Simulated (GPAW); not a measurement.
# PtS (P4_2/mmc) in GPAW: reference runs

Reference runs on PtS: the cell as given.

Everything below comes from runs of GPAW 26.7.0. Logs are shortened: lines on timing, memory, paths and dates and some standing lists are left out, and cuts for length are marked. The log counts tension as positive stress, the text compression.

**1. The structure**

It takes space group P4_2/mmc (No. 131, tetragonal). Conventional cell: a = 3.494 Å, b = 3.494 Å, c = 6.116 Å, α = 90.00°, β = 90.00°, γ = 90.00°. Pt (site symmetry mmm) has 4 S at 2.32 Å as nearest neighbours. S (site symmetry -4m2) has 4 Pt at 2.32 Å as nearest neighbours.

The cell comes from a database or a generator and needn't be the stable form of this composition.

**2. Single point, PBEsol**

Input file run.py:

```python
from ase import Atoms
from ase.dft.bandgap import bandgap
from ase.io import write
from ase.units import GPa
from gpaw import GPAW, PW, setup_paths

setup_paths.insert(0, '.')

atoms = Atoms(['Pt', 'Pt', 'S', 'S'],
              cell=[[3.49446173, 0.0, 0.0],
                    [0.0, 3.49446173, 0.0],
                    [0.0, 0.0, 6.11629389]],
              scaled_positions=[[0.0, 0.5, 0.0],
                                [0.5, 0.0, 0.5],
                                [0.0, 0.0, 0.25],
                                [0.0, 0.0, 0.75]],
              pbc=True)

calc = GPAW(mode=PW(600),
            xc='PBEsol',
            kpts={'size': (8, 8, 5), 'gamma': True},
            occupations={'name': 'fermi-dirac', 'width': 0.05},
            nbands=39,
            convergence={'density': 1e-05, 'energy': 1e-05},
            maxiter=150,
            txt='gpaw.txt')
atoms.calc = calc
energy = atoms.get_potential_energy()
forces = atoms.get_forces()
stress = atoms.get_stress()
calc.write('gs.gpw')
write('result.traj', atoms)
print(f'Energy: {energy:.6f} eV')
print('Forces (eV/A):')
print(forces.round(4))
print('Stress (GPa):', (stress / GPa).round(3))
print('Fermi level:', round(calc.get_fermi_level(), 4), 'eV')
print(f'Gap: {bandgap(calc)[0]:.4f} eV, direct: {bandgap(calc, direct=True)[0]:.4f} eV')
```

Potentials or basis: PAW data sets generated in the run's folder for this functional, pw.

Run with:

```sh
$ gpaw-setup -f PBEsol Pt S
$ OMP_NUM_THREADS=1 python run.py
```

gpaw.txt:

```text
__  _  _
 | _ |_)|_||  |
 |__||  | ||/\| - 26.7.0

Input parameters:
  mode=PW(ecut=600.0),
  convergence={'density': 1e-05, 'energy': 1e-05},
  kpts=MonkhorstPack(size=(8, 8, 5), gamma=True),
  maxiter=150,
  nbands=39,
  occupations=Occupations(name='fermi-dirac', width=0.05),
  xc=XC(name='PBEsol')

Diagonalizing LCAO Hamiltonian
Converting LCAO to pw mode
   .--------.
  /|        |
 * |        |
 | |        |
 S |        |
 | |        |
 | | Pt     |
 | |        |
 S .--------.
 |Pt       /
 *--------*

Atoms  # Å, Bohr magnetons
|   | symbol |        x |        y |        z |    initial magnetic moments |
|---|--------|----------|----------|----------|-----------------------------|
| 0 |     Pt | 0.000000 | 1.747231 | 0.000000 | ( 0.0000,  0.0000,  0.0000) |
| 1 |     Pt | 1.747231 | 0.000000 | 3.058147 | ( 0.0000,  0.0000,  0.0000) |
| 2 |      S | 0.000000 | 0.000000 | 1.529073 | ( 0.0000,  0.0000,  0.0000) |
| 3 |      S | 0.000000 | 0.000000 | 4.587220 | ( 0.0000,  0.0000,  0.0000) |

Unit cell  # Å
| periodic |        x |        y |        z |  lengths |    angles |
|----------|----------|----------|----------|----------|-----------|
|      yes | 3.494462 | 0.000000 | 0.000000 | 3.494462 | 90.000000 |
|      yes | 0.000000 | 3.494462 | 0.000000 | 3.494462 | 90.000000 |
|      yes | 0.000000 | 0.000000 | 6.116294 | 6.116294 | 90.000000 |

Number of symmetries: 8
Symmetry operations  # r_c * U_cc + t_c -> r_c
|   | kind |            matrix            |
|---|------|------------------------------|
| 0 |  E   |  1, 0, 0,  0, 1, 0,  0, 0, 1 |
| 1 |  σ   |  1, 0, 0,  0, 1, 0,  0, 0,-1 |
| 2 |  σ   |  1, 0, 0,  0,-1, 0,  0, 0, 1 |
| 3 |  C2  |  1, 0, 0,  0,-1, 0,  0, 0,-1 |
| 4 |  σ   | -1, 0, 0,  0, 1, 0,  0, 0, 1 |
| 5 |  C2  | -1, 0, 0,  0, 1, 0,  0, 0,-1 |
| 6 |  C2  | -1, 0, 0,  0,-1, 0,  0, 0, 1 |
| 7 |  i   | -1, 0, 0,  0,-1, 0,  0, 0,-1 |

BZ-sampling:
  Number of BZ points: 320
  Number of IBZ points: 75

  Monkhorst-Pack size: [8, 8, 5]
  Monkhorst-Pack shift: [0.0625, 0.0625, 0.0]

K-points  # in reciprocal-cell coordinates
|     |                                coordinates |     weight |
|-----|--------------------------------------------|------------|
|   0 | (  0.00000000,   0.00000000,   0.00000000) | 0.00312500 |
|   1 | (  0.00000000,   0.00000000,   0.20000000) | 0.00625000 |
|   2 | (  0.00000000,   0.00000000,   0.40000000) | 0.00625000 |
|   3 | (  0.00000000,   0.12500000,   0.00000000) | 0.00625000 |
|   4 | (  0.00000000,   0.12500000,   0.20000000) | 0.01250000 |
|   5 | (  0.00000000,   0.12500000,   0.40000000) | 0.01250000 |
|   6 | (  0.00000000,   0.25000000,   0.00000000) | 0.00625000 |
|   7 | (  0.00000000,   0.25000000,   0.20000000) | 0.01250000 |
|   8 | (  0.00000000,   0.25000000,   0.40000000) | 0.01250000 |
|   9 | (  0.00000000,   0.37500000,   0.00000000) | 0.00625000 |
| ... |                                            |            |
|  74 | (  0.50000000,   0.50000000,   0.40000000) | 0.00625000 |

Plane wave coefficients: 2524
Cutoff: 600.0 eV

Spin-components: 1 (collinear spins)
Bands:           39
Projectors:      22
Spin-degeneracy: 2
Datatype:        complex128

Parallelization:
  kpt:    1
  domain: 1
  band:   1

Density:
  Valence electrons: 44.0
  Components: 1
  Grid points: [20 20 35]
  Charge: 0.0  # |e|

Potential:
  Grid points: [20 20 35]

species:
  Pt:
    name:    Platinum
    Z:       78.0
    valence: 16
    core:    62
    charge:  0.0  # [|e|]
    compensation charges:
      type: gauss
      rc: 0.41  # [Å]
      lmax: 2
    cutoffs:
      filter: 2.26  # [Å]
      core: 2.26  # [Å]
    projectors
    | kind |    occ | energy [eV] | rcut [Å] |
    |------|--------|-------------|----------|
    |   6s |  1.000 |      -5.666 |    1.307 |
    |   5p |  6.000 |     -56.073 |    1.371 |
    |   6p |  0.000 |      -0.783 |    1.371 |
    |   5d |  9.000 |      -6.179 |    1.307 |
    |    s |        |      21.545 |    1.307 |
    |    d |        |      21.032 |    1.307 |

    Using partial waves for Pt as LCAO basis

  S:
    name:    Sulfur
    Z:       16.0
    valence: 6
    core:    10
    charge:  0.0  # [|e|]
    compensation charges:
      type: gauss
      rc: 0.24  # [Å]
      lmax: 2
    cutoffs:
      filter: 1.77  # [Å]
      core: 1.66  # [Å]
    projectors
    | kind |    occ | energy [eV] | rcut [Å] |
    |------|--------|-------------|----------|
    |   3s |  2.000 |     -17.192 |    0.974 |
    |   3p |  4.000 |      -6.978 |    0.979 |
    |    s |        |      10.020 |    0.974 |
    |    p |        |      20.234 |    0.979 |
    |    d |        |       0.000 |    0.900 |

    Using partial waves for S as LCAO basis

Reference energy: -1022151.580662  # eV

eigensolver:
  PPCG
  Converge bands: occupied
  niter=2

density mixing:
  MSR1-Mixer
  Pratt-step length: 0.05
  Maximum mixing coefficient: 0.75
  Old densities: 10
  SVD Regularization: 0.005
  Good broyden scale: 1.0
  Trust region scale: 1.0
  Backstep threshold: 4.0
  History deletion threshold: 6.0
  Fourier metric: weight=20.0, sigma=0.015

occupation numbers:
  Fermi-Dirac:
    width: 0.0500  # eV

poisson solver:
  ecut: 4800.0  # eV

xc functional:
  name: PBEsol with 2 nearest neighbor stencil

convergence criteria:
- Maximum integral of absolute [dens]ity change: 1e-05 electrons / valence electron
- Maximum [total energy] change in last 3 cyles: 1e-05 eV / valence electron
- Maximum integral of absolute [eigenst]ate change: 4e-08 eV^2 / valence electron
maximum number of iterations: 150

SCF iterations
|iter     | |      energy | eigst |  dens |
|---------|-|-------------|-------|-------|
|iter:   1| |  -25.854256 | +0.63 |       |
|iter:   2| |  -26.023071 | -1.08 | -1.19 |
|iter:   3| |  -27.614048 | -0.85 | -1.20 |
|iter:   4| |  -25.118887 | -1.28 | -1.10 |
|iter:   5| |  -25.119881 | -2.66 | -1.84 |
|iter:   6| |  -25.073309 | -3.30 | -2.05 |
|iter:   7| |  -25.073054 | -4.21 | -2.63 |
|iter:   8| |  -25.073133c| -5.22 | -3.25 |
|iter:   9| |  -25.073158c| -5.84 | -3.69 |
|iter:  10| |  -25.073159c| -7.48c| -4.67 |
|iter:  11| |  -25.073159c| -7.85c| -4.94 |
|iter:  12| |  -25.073159c| -8.49c| -5.62c|

Converged in 12 steps
Energy contributions relative to reference atoms: (reference = -1022151.580662)

Energy contributions:
  Kinetic:          -9.710480
  Coulomb:           5.576358
  Zero:             -1.024925
  External:          0.000000
  Xc:              -19.913945
  Entropy:          -0.000334
  Spinorbit:         0.000000
  ----------------------------
  Free energy:     -25.073326
  Extrapolated:    -25.073159

dipole moment: (-34.338632, -34.338632, -20.990660)  # |e|*Ang

Fermi level: 7.445
Eigenvalues  # (at kpt = [0.000, 0.000, 0.000])
| band index |      eig [eV] | occ [0-2] |
|------------|---------------|-----------|
|          0 |       -45.614 |     2.000 |
|        ... |               |           |
|         14 |         4.508 |     2.000 |
|         15 |         4.508 |     2.000 |
|         16 |         5.045 |     2.000 |
|         17 |         5.045 |     2.000 |
|         18 |         5.079 |     2.000 |
|         19 |         5.324 |     2.000 |
[... 8 lines left out ...]
|         28 |        14.755 |     0.000 |
|         29 |        14.755 |     0.000 |
|        ... |               |           |
|         38 |        24.448 |     0.000 |

Gap: 0.342 eV
Transition (v -> c):
  (s=0, k=72, n=21, [0.50, 0.50, 0.00]) -> (s=0, k=72, n=22, [0.50, 0.50, 0.00])
No difference between direct/indirect transitions

Forces  # eV/Ang
|        x |       y |        z |
|----------|---------|----------|
| -0.00000 | 0.00000 |  0.00000 |  # Pt   0
|  0.00000 | 0.00000 |  0.00000 |  # Pt   1
|  0.00000 | 0.00000 |  0.00001 |  # S    2
|  0.00000 | 0.00000 | -0.00001 |  # S    3

Stress tensor  # eV/Ang^3
|        x |        y |        z |
|----------|----------|----------|
| 0.015163 | 0.000000 | 0.000000 |
| 0.000000 | 0.015163 | 0.000000 |
| 0.000000 | 0.000000 | 0.022739 |

# Writing to gs.gpw (mode='')
```

Wall time 2.3 min (1 thread of Arm Neoverse V1, shared host); peak memory 0.31 GiB.

Results:

| Item | Value |
| --- | --- |
| Free energy | -25.0733 eV |
| Pressure | -2.8 GPa |
| Band gap on the k mesh | 0.34 eV, direct |

Caveat: spin-orbit coupling is left out, which moves the levels of the heavy elements; an odd mesh through Γ misses points on the zone boundary, where band edges often lie.
